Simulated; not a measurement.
# Al2O3 (R-3): a series of runs

One crystal, Al2O3, is run at these levels: revPBE+D4, PBE; tasks: relaxation of cell and atoms.

Program: an electronic-structure code. These are calculated values, not measurements. Logs are shortened: lines on timing, memory, paths and dates and some standing lists are left out, and cuts for length are marked.

### 1 The structure

The structure is trigonal, space group R-3 (No. 148). Conventional cell: a = 4.798 Å, b = 4.798 Å, c = 13.388 Å, α = 90.00°, β = 90.00°, γ = 120.00°. Around Al (site symmetry 3) lie 6 O at 1.83 to 2.00 Å. Al (site symmetry -3) has 6 O at 1.92 Å as nearest neighbours. Around Al (site symmetry -3) lie 6 O at 1.91 Å. O (site symmetry 1) has 4 Al at 1.83 to 2.00 Å as nearest neighbours.

Measurements of this composition are mostly on another form, of space group No. 167.

### 2 Relaxation of cell and atoms, revPBE+D4

File input.yaml:

```yaml
crystal:
  lattice:
    - [2.3988000139, 1.3849478338, 4.4627087]
    - [-2.3988000139, 1.3849478338, 4.4627087]
    - [0.0, -2.7698956675, 4.4627087]
  atoms:
    - { symbol: Al, position: [0.69319815, 0.69319815, 0.69319815] }
    - { symbol: Al, position: [0.30680185, 0.30680185, 0.30680185] }
    - { symbol: Al, position: [0.5, 0.5, 0.5] }
    - { symbol: Al, position: [0.0, 0.0, 0.0] }
    - { symbol: O, position: [0.10797252, 0.39603771, 0.72036147] }
    - { symbol: O, position: [0.27963853, 0.89202748, 0.60396229] }
    - { symbol: O, position: [0.60396229, 0.27963853, 0.89202748] }
    - { symbol: O, position: [0.39603771, 0.72036147, 0.10797252] }
    - { symbol: O, position: [0.72036147, 0.10797252, 0.39603771] }
    - { symbol: O, position: [0.89202748, 0.60396229, 0.27963853] }
hamiltonian:
  xc: revpbe
  pseudopotentials: { kind: paw }
  dispersion: d4
kpoints:
  mp_grid: { grid: [5, 5, 5] }
scf:
  occupations: { method: fermi_dirac, width: 0.05 }
output:
  forces: true
  stress: true
  eigenvalues: true
relax:
  f_tol: 0.01
  max_steps: 40
  cell: { stress_tol: 0.05 }
```

Potentials or basis: built-in PAW.

On the command line:

```console
$ dft run input.yaml --threads 4 --pin off --max-ram 11264MiB --backend cpu --events-out ev --progress --plain --runs-dir out
```

What it wrote:

```text
Warning: RAYON_NUM_THREADS=4 ignored (pool sized by the plan → 4); use --threads N
Engine: dft, aarch64-unknown-linux-gnu
Pseudopotentials: kind: paw
Pseudopotential: Al, paw, valence charge 3, recommended cutoff 420 eV (normal), Al.paw
Pseudopotential: O, paw, valence charge 6, recommended cutoff 420 eV (normal), O.paw
Functional definition: revPBE
  parameter kappa = 1.245
  parameter beta = 0.06672455060314922
  exchange = pbe_x(kappa = kappa, mu = beta*pi^2/3)
  correlation = pbe_c(beta = beta)
Crystal: 10 atoms, lattice volume = 88.956 Å³
Basis set: ecut = 420 eV, 1725 PW (Γ), exchange–correlation on 72×72×72 points (8 copies of the dense FFT grid, shifted against one another)
Bands: 34, of which v1, the nominal top of the filled ones, is band 24 counted from 1 (23 counted from 0)
Symmetry: 6 space group operations
Space group: R-3 (ITA 148), of the structure as read, at distance tolerance 4.5e-5 Å
k-points: 23 of 125
Non-local potential: Al, projectors of the file, l = 0: 2, l = 1: 2, l = 2: 1
Non-local potential: O, projectors of the file, l = 0: 2, l = 1: 2, l = 2: 1
PAW form: soft (Blöchl's): semilocal exchange-correlation on the pseudo side does not see the compensation charge
PAW frozen core: Al, regenerated for the run's functional, and the local potential with it (the file was generated under x = pbe(κ = 0.804, μ = 0.2195149727645171), c = pbe(β = 0.06672455060314922))
PAW frozen core: O, regenerated for the run's functional, and the local potential with it (the file was generated under x = pbe(κ = 0.804, μ = 0.2195149727645171), c = pbe(β = 0.06672455060314922))
PAW one-centre angular grid: Al, 110 points (default); XC on 64 Gauss nodes
PAW one-centre angular grid: O, 110 points (default); XC on 64 Gauss nodes
Initial density: superposition of atomic densities (neutral atoms: chi_scale 0, normalization atom), corrected by the library's trained network
Initial wavefunctions: pseudopotential atomic-orbital guess
Functional: x = revpbe(κ = 1.245, μ = 0.2195149727645171), c = pbe(β = 0.06672455060314922)
SCF iter   1: F=—  HF=-5589.534078 eV  |F-HF|=—  |Δ(HF+E_count)|=         —  Δρ=3.44e-3  dr2=7.48e-3  ethr=1.77e-3  ⟨swp⟩=7.3  Hψ=4178  notcnv=0  defer=13
preconditioner: auto → Resta (q_TF=auto, 2.462 Å⁻¹)  ε∞=3.4  [insulator: Δε(μ)=6.179 eV  Ē_g=17.544 eV  σ=0.050 eV  W_gap=1.00  n_scr=20 (ndim 8)  ℏωp=27.3 eV  f_vac=0.004  D(μ)=0.00/eV (n_scr^D=0)  ε∞_Penn≈3.4]
SCF iter   2: F=—  HF=-5589.534151 eV  |F-HF|=—  |Δ(HF+E_count)|=   7.30e-5  Δρ=1.86e-3  dr2=1.45e-3  ethr=1.56e-5  ⟨swp⟩=2.0  Hψ=1517  notcnv=0  defer=50
SCF iter   3: F=—  HF=-5589.534667 eV  |F-HF|=—  |Δ(HF+E_count)|=   5.17e-4  Δρ=5.12e-4  dr2=2.12e-4  ethr=3.02e-6  ⟨swp⟩=3.0  Hψ=1363  notcnv=0  defer=50
SCF iter   4: F=—  HF=-5589.534713 eV  |F-HF|=—  |Δ(HF+E_count)|=   4.53e-5  Δρ=1.09e-4  dr2=6.32e-6  ethr=4.41e-7  ⟨swp⟩=2.0  Hψ=1118  notcnv=0  defer=50
SCF iter   5: F=—  HF=-5589.534750 eV  |F-HF|=—  |Δ(HF+E_count)|=   3.74e-5  Δρ=2.00e-5  dr2=3.80e-7  ethr=1.32e-8  ⟨swp⟩=2.0  Hψ=1192  notcnv=0  defer=50
[... 74 lines left out ...]
  E_local      = -2125.075888  (includes V_loc(G=0)·N_el)
  E_nonlocal   = 319.443125
  E_hartree    = 793.272897
  E_xc         = -615.722209
  E_vxc        = -697.918543  (∫ρ·V_xc dr)
  E_paw        = -2835.316434  (= ΣΔE_a)
  E_vpaw       = -229.870896  (= ΣTr[D̂ρ^β])
  E_aug_tail   = 0.015088  (compensation charges beyond the density's cutoff)
  E_ewald      = -2306.030583
  E_disp       = -5.080549  (pairwise vdW)
  E_core_change = -0.150286  (= ΣΔE_core)
  E_smearing   = -0.000000  (= −TS)
  E_closure    = 0.000000  (closes the sum)
  Σ components = -5589.555254   (vs F -5589.555254, Δ=0.00e0)
--- Forces (eV/Å), atoms counted from 1 ---
  atom   1  Al    -0.00000000    -0.00000000    -0.00010820
  atom   2  Al     0.00000000     0.00000000     0.00010820
  atom   3  Al     0.00000000     0.00000000     0.00000000
  atom   4  Al     0.00000000     0.00000000     0.00000000
  atom   5  O      0.00014301     0.00026273     0.00030514
  atom   6  O      0.00029903     0.00000752    -0.00030514
  atom   7  O     -0.00015603     0.00025521    -0.00030514
  atom   8  O      0.00015603    -0.00025521     0.00030514
  atom   9  O     -0.00029903    -0.00000752     0.00030514
  atom  10  O     -0.00014301    -0.00026273    -0.00030514
  max |Σ_I F_I| component: 4.55e-18 eV/Å
--- Stress (GPa, compression-positive) ---
        0.043047       0.000011      -0.000000
       -0.000011       0.043047      -0.000000
       -0.000000      -0.000000       0.012177
  P = ⅓ Tr σ = 0.0328 GPa (0.328 kbar)
--- Band table (eV; the first three rows and the last of 23) ---
  k-point 0: bands = ["-12.1046", "-9.7904", "-9.4758", "-9.4758", "-9.4409", "-9.4409", "0.5224", "1.6763", "2.0365", "2.0365", "2.3325", "2.6488", "2.6488", "4.0141", "4.2476", "5.6779", "5.6779", "6.0812", "6.0812", "6.3238", "6.3238", "7.0515", "7.0515", "7.0735", "13.1345", "16.1125", "18.0730", "18.8409", "18.8409", "18.9694", "19.2275", "19.8175", "19.8175", "20.2704"]
  k-point 1: bands = ["-11.9120", "-9.9214", "-9.6829", "-9.6500", "-9.3762", "-9.3184", "0.6394", "1.3944", "1.8390", "1.9943", "2.4606", "3.1831", "3.2378", "4.4620", "4.8187", "5.1685", "5.3648", "5.8337", "5.9105", "6.1091", "6.1882", "6.6908", "6.9903", "7.0588", "13.9778", "16.6912", "17.4014", "18.2084", "18.4547", "18.6425", "19.4048", "19.6003", "20.1211", "20.5203"]
  k-point 2: bands = ["-11.3929", "-10.5726", "-9.7848", "-9.6256", "-9.3818", "-9.3170", "0.8357", "1.0288", "2.1640", "2.3321", "2.7232", "3.4083", "4.1549", "4.3542", "4.5889", "4.8329", "5.3577", "5.5462", "5.8544", "5.9605", "6.1796", "6.3441", "6.8545", "6.9033", "15.5860", "16.6778", "16.9153", "17.1201", "18.3760", "18.6643", "18.9893", "19.4179", "19.7451", "19.8535"]
  k-point 22: bands = ["-11.5205", "-10.3868", "-9.8528", "-9.7221", "-9.3350", "-9.2685", "1.1226", "1.6443", "2.2798", "2.4605", "3.1286", "3.1677", "3.5844", "4.1317", "4.5059", "4.6632", "5.0375", "5.3651", "5.7516", "5.8846", "6.0258", "6.1858", "6.6853", "6.8903", "15.8135", "16.1317", "17.6072", "18.2535", "18.5384", "18.8698", "19.0992", "19.6496", "19.9768", "20.1211"]
--- Relaxed structure (6 steps of the walk, 6 accepted, 1 SCFs on fresh bases) ---
  F+E_penalty+E_count = -5589.55525420 eV   max|allowed force component| = 3.051e-4 eV/Å   (the final SCF, on the basis selected at the relaxed cell)
  cell:  # Å, volume = 89.2768 Å³
    - [2.405044158109344, 1.388552892114007, 4.455556533150614]
    - [-2.405044158109344, 1.388552892114007, 4.455556533150614]
    - [9.864085400862528e-20, -2.777105784178094, 4.45555653316617]
  atoms:
    - { symbol: Al, position: [0.6944821649584609, 0.6944821649584609, 0.6944821649584609] }
    - { symbol: Al, position: [0.3055178350415388, 0.3055178350415388, 0.30551783504153884] }
    - { symbol: Al, position: [0.49999999999999994, 0.49999999999999994, 0.49999999999999994] }
    - { symbol: Al, position: [-3.3777934941039348e-22, 1.5516722531201208e-20, -1.7608414261674295e-20] }
    - { symbol: O, position: [0.10774632055401878, 0.39635782040519163, 0.7234480401311612] }
    - { symbol: O, position: [0.27655195986883885, 0.8922536794459812, 0.6036421795948085] }
    - { symbol: O, position: [0.6036421795948084, 0.27655195986883874, 0.8922536794459813] }
    - { symbol: O, position: [0.3963578204051914, 0.7234480401311609, 0.10774632055401862] }
    - { symbol: O, position: [0.723448040131161, 0.10774632055401867, 0.39635782040519146] }
    - { symbol: O, position: [0.892253679445981, 0.6036421795948081, 0.2765519598688386] }
```

Wall time 11 s (4 threads of Arm Neoverse V2, shared host); peak memory 0.42 GiB.

What came out:

```yaml
Free_energy: -5589.5553 eV
Relaxed_volume: 8.93 Å³/atom
Relaxed_cell: a = 5.250 Å, b = 5.250 Å, c = 5.250 Å, α = 54.53°, β = 54.53°, γ = 54.53°
Space_group_after_relaxing_to_0.05_Å: R-3 (No. 148)
Energy_gained_by_relaxing: 2.1 meV/atom
Ionic_steps: 7
Pressure_after_relaxing: 0.0 GPa
Band_gap_on_the_k_mesh: 6.06 eV, direct
```

Step by step:
| step | energy change (eV) | largest force (eV/Å) | volume (Å³) |
| --- | --- | --- | --- |
| 1 | 0.0000 | 0.3364 | 88.96 |
| 2 | -0.0136 | 0.1689 | 89.00 |
| 3 | -0.0166 | 0.1426 | 89.27 |
| 4 | -0.0191 | 0.0435 | 89.10 |
| 5 | -0.0187 | 0.0047 | 89.30 |
| 6 | -0.0188 | 0.0004 | 89.28 |
| 7 | -0.0205 | 0.0004 | 89.28 |

Final structure:
```xyz
10
Lattice="2.4050 1.3886 4.4556 -2.4050 1.3886 4.4556 0.0000 -2.7771 4.4556" Properties=species:S:1:pos:R:3 pbc="T T T"
Al    0.0000    0.0000    9.2829
Al    0.0000    0.0000    4.0838
Al    0.0000    0.0000    6.6833
Al    0.0000    0.0000    0.0000
O    -0.6941   -1.3091    5.4694
O    -1.4808   -0.0534    7.8972
O     0.7867   -1.2557    7.8972
O    -0.7867    1.2557    5.4694
O     1.4808    0.0534    5.4694
O     0.6941    1.3091    7.8972
```

Caveat: odd divisions of the mesh miss points on the zone boundary, where band edges often lie, so the gap on the mesh can be too wide; the plane-wave basis is chosen anew once the cell has moved, so the energies of steps on either side of that aren't comparable; the pressure holds a Pulay correction of +0.8 GPa for the finite cutoff; the PAW data sets come from PBE, with cores solved anew for the run's functional, which leaves a small shift of forces and pressure.

### 3 Relaxation of cell and atoms, PBE, target pressure 5 GPa, at which the enthalpy is minimised

Changes to input.yaml since step 2:

```diff
@@ -17,5 +17,4 @@
 hamiltonian:
-  xc: revpbe
+  xc: pbe
   pseudopotentials: { kind: paw }
-  dispersion: d4
 kpoints:
@@ -31,2 +30,2 @@
   max_steps: 40
-  cell: { stress_tol: 0.05 }
+  cell: { stress_tol: 0.05, p_target: 5.0 }
```

Potentials or basis: built-in PAW.

On the command line:

```console
$ dft run input.yaml --threads 4 --pin off --max-ram 11264MiB --backend cpu --events-out ev --progress --plain --runs-dir out
```

Wall time 11 s (4 threads of Arm Neoverse V1, shared host); peak memory 0.42 GiB.

It converged, with:

```yaml
Free_energy: -5568.9325 eV
Relaxed_volume: 8.98 Å³/atom
Relaxed_cell: a = 5.266 Å, b = 5.266 Å, c = 5.266 Å, α = 54.42°, β = 54.42°, γ = 54.42°
Space_group_after_relaxing_to_0.05_Å: R-3 (No. 148)
Energy_change_on_relaxing_the_enthalpy_is_what_falls: -4.1 meV/atom
Ionic_steps: 9
Pressure_after_relaxing: 5.0 GPa
Band_gap_on_the_k_mesh: 5.93 eV, indirect (least direct gap 5.95 eV)
```

Step by step:
```csv
step,energy change (eV),largest force (eV/Å),volume (Å³)
1,0.0000,0.2489,88.96
2,-0.0185,0.1035,89.28
3,-0.0358,0.0753,89.79
4,-0.0337,0.0089,89.69
5,-0.0359,0.0044,89.77
6,-0.0358,0.0005,89.76
7,-0.0404,0.0007,89.76
8,-0.0414,0.0011,89.80
9,-0.0414,0.0011,89.80
```

Final structure:
```yaml
crystal:
  lattice:
    - [2.40768, 1.39007, 4.47205]
    - [-2.40768, 1.39007, 4.47205]
    - [0.00000, -2.78014, 4.47205]
  atoms:
    - { symbol: Al, position: [0.69380, 0.69380, 0.69380] }
    - { symbol: Al, position: [0.30620, 0.30620, 0.30620] }
    - { symbol: Al, position: [0.50000, 0.50000, 0.50000] }
    - { symbol: Al, position: [0.00000, 0.00000, 0.00000] }
    - { symbol: O, position: [0.10795, 0.39618, 0.72206] }
    - { symbol: O, position: [0.27794, 0.89205, 0.60382] }
    - { symbol: O, position: [0.60382, 0.27794, 0.89205] }
    - { symbol: O, position: [0.39618, 0.72206, 0.10795] }
    - { symbol: O, position: [0.72206, 0.10795, 0.39618] }
    - { symbol: O, position: [0.89205, 0.60382, 0.27794] }
```

Levels at points of the mesh, in eV from the valence-band top:
| k point | band 20 | band 21 | band 22 | band 23 | band 24 | band 25 | band 26 | band 27 | band 28 | band 29 |
| --- | --- | --- | --- | --- | --- | --- | --- | --- | --- | --- |
| (0.00, 0.00, 0.00) | -0.75 | -0.75 | -0.02 | -0.01 | -0.01 | 5.93 | 8.94 | 10.81 | 11.64 | 11.64 |

Caveat: odd divisions of the mesh miss points on the zone boundary, where band edges often lie, so the gap on the mesh can be too wide; the plane-wave basis is chosen anew once the cell has moved, so the energies of steps on either side of that aren't comparable; the pressure holds a Pulay correction of +0.8 GPa for the finite cutoff.
